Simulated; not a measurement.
# TaN: the effect of functional

TaN:

```
Ta N
1.0
     0.00000    2.21132    2.21132
     2.21132    0.00000    2.21132
     2.21132    2.21132    0.00000
Ta N
1 1
Cartesian
  2.2113 2.2113 2.2113
  0.0000 0.0000 0.0000
```

The cell comes from a database or a generator and needn't be the stable form of this composition.

Alike in all runs:

```yaml
Program: an electronic-structure code
Task: band structure
Potentials_or_basis: all-electron LAPW, scalar-relativistic
Cutoff: 355 eV (chosen from the basis error)
Basis_error_allowed: 0.001 eV/atom
k_mesh: 10 × 10 × 10
Occupations: fermi-dirac, width 0.05 eV
Spin: no spin polarisation
```

| functional | pressure (GPa) |
| --- | --- |
| PBEsol | -10.7 |
| LDA | -17.1 |
| r2SCAN | ? |

Task: What does the run with functional r2SCAN give?

Result: Pressure -6.1 GPa.

Runs at the PBE level aren't shown here.

Run times: 3 timed runs behind this (inputs of 2 atoms) took 15 to 21 s of wall time each, on one thread of Arm Neoverse V1 or Arm Neoverse V2. The hosts were shared, and the program was a development build.
